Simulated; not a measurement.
**Two-dimensional strain map in SrAlSiH**

Computed with DFT PBEsol, scalar-relativistic, plane waves, PAW. The runs took a 420 eV cutoff, a Γ-centred 9×9×8 mesh and Gaussian smearing (0.05 eV). No spin polarisation. Energies are free energies at this smearing, counted from the undisturbed cell; pressure is positive in compression.

The starting cell (as given, not relaxed at this level; it stands at -1.8 GPa, and it needn't be the usual structure):

```
Sr Al Si H
1.0
     4.22939    0.00000    0.00000
    -2.11470    3.66276    0.00000
     0.00000    0.00000    4.96478
Sr Al Si H
1 1 1 1
Cartesian
  -2.1147 3.6628 0.0009
  2.1147 1.2209 2.2859
  0.0000 2.4418 2.7541
  2.1147 1.2209 0.5345
```

The cell is strained by p along both x and y and by q along z, fractional coordinates fixed. Points are written (p, q).

Energy above the undisturbed cell in meV/atom (a dash: not computed):

| p \ q | -0.030 | -0.015 | 0.000 | 0.015 | 0.030 |
| --- | --- | --- | --- | --- | --- |
| -0.030 | 10.7 | 8.1 | 8.1 | 10.5 | 15.0 |
| 0.000 | -2.3 | – | 0.0 | – | 11.1 |
| 0.030 | 23.4 | – | 29.7 | – | 44.4 |

Pressure in GPa:

| p \ q | -0.030 | -0.015 | 0.000 | 0.015 | 0.030 |
| --- | --- | --- | --- | --- | --- |
| -0.030 | 4.3 | 3.4 | 2.7 | 1.9 | 1.3 |
| 0.000 | -0.5 | – | -1.8 | – | -2.9 |
| 0.030 | -4.0 | – | -5.0 | – | -5.9 |

Gap on the k-mesh in eV:

| p \ q | -0.030 | -0.015 | 0.000 | 0.015 | 0.030 |
| --- | --- | --- | --- | --- | --- |
| -0.030 | 0.53 | 0.57 | 0.63 | 0.68 | 0.70 |
| 0.000 | 0.47 | – | 0.54 | – | 0.63 |
| 0.030 | 0.45 | – | 0.48 | – | 0.54 |

Time and hardware: 11 of the runs behind this (PBEsol single point; inputs of 4 atoms) needed 9.2 to 12 s of wall time each (median 11 s), on one thread (processor not recorded). Launch command: `dft run input.yaml --threads 1 --pin off --max-ram 1228MiB --backend cpu --events-out ev --progress --plain --runs-dir out`. The program was a development build.
